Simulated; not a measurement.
# Two states of GdCo2B2

```yaml
crystal:
  lattice:
    - [-1.83392, 1.83392, 5.00738]
    - [1.83392, -1.83392, 5.00738]
    - [1.83392, 1.83392, -5.00738]
  atoms:
    - { symbol: B, position: [0.37500, 0.37500, 0.00000] }
    - { symbol: B, position: [0.62500, 0.62500, 0.00000] }
    - { symbol: Gd, position: [0.00000, 0.00000, 0.00000] }
    - { symbol: Co, position: [0.75000, 0.25000, 0.50000] }
    - { symbol: Co, position: [0.25000, 0.75000, 0.50000] }
```

The numbers come from plane-wave PAW DFT: PBE, 420 eV, 7×7×7 Γ-centred k points, fermi-dirac occupations (width 0.1 eV). Nothing was relaxed.

State A: no moments (no spin polarisation). State B: Gd3 up (collinear spin).

Problem. Which state is lower, and how do they differ?

Solution. State B is lower by 1521.4 meV an atom at zero smearing; in free energy at this smearing B lies -1442.9 meV an atom from A.

```csv
state,free energy (meV/atom),largest moment in a small sphere (μB),net moment (μB/cell),gap on mesh (eV),pressure (GPa),largest force (eV/Å)
A,1442.9,0.00,0.00,metal,-22.4,1.85
B,0.0,6.94,7.03,metal,-21.4,1.89
```

Origin: a database entry at a rescaled volume. Caveats: the k mesh is coarse if the cell is a metal; atoms or cell far from equilibrium; f shells without a U or exact exchange are poorly placed; open f shell without moments.

Run times: of two timed runs behind this (inputs of 5 atoms), the shorter needed 49 s of wall time and the longer 89 s, on one thread (processor not recorded). The program was a development build.
